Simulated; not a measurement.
# TiRh under changes of volume

One of the cells (15.116 Å³/atom); the others are scaled copies at fixed shape and fractional positions:

```
Rh Ti
1.0
     3.11520    0.00000    0.00000
     0.00000    3.11520    0.00000
     0.00000    0.00000    3.11520
Rh Ti
1 1
Direct
  0.00000 0.00000 0.00000
  0.50000 0.50000 0.50000
```

The cell comes from a database or a generator and needn't be the stable form of this composition.

```yaml
Program: an electronic-structure code
Functional: LDA
Potentials_or_basis: built-in PAW
Cutoff: "420 eV (not typed: the program's choice for these potentials)"
k_mesh: 9 × 9 × 9
Occupations: fermi-dirac, width 0.05 eV
Spin: no spin polarisation
```

```tsv
volume (Å³/atom)	energy over the lowest point (meV/atom)	pressure (GPa)
14.209	0.00	-1.5
14.511	?	?
14.813	21.59	-9.7
15.116	43.15	-13.1
15.418	70.85	-16.1
15.720	104.00	-18.9
16.023	142.00	-21.3
```

Task: What does the run at 14.511 Å³/atom give?

Result: Energy over the lowest point 6.92 meV/atom; pressure -5.8 GPa.

Worked out: A Birch-Murnaghan fit of order 3 (a polynomial in V^(-2/3)) to the other rows has its minimum at 14.12 Å³/atom, just outside them, with B0 = V·E''(V) = 224 GPa and B' = 4.6. It gives 6.91 meV/atom at 14.511 Å³/atom, against the run's 6.92, and -dE/dV = -5.8 GPa, against -5.8.

Energies are extrapolated to zero smearing.

Caveats: the PAW data sets come from PBE, with cores solved anew for the run's functional, which leaves a small shift of forces and pressure.

Run times: 7 timed runs behind this (LDA single point; inputs of 2 atoms) took 1.9 to 2.8 s of wall time each (median 2.5 s), on 2 threads of Intel Xeon at 2.5 GHz (Skylake/Cascade Lake). Launch command: `dft run input.yaml --threads 2 --pin off --max-ram 5632MiB --backend cpu --events-out ev --progress --plain --runs-dir out`. The hosts were shared, and the program was a development build.
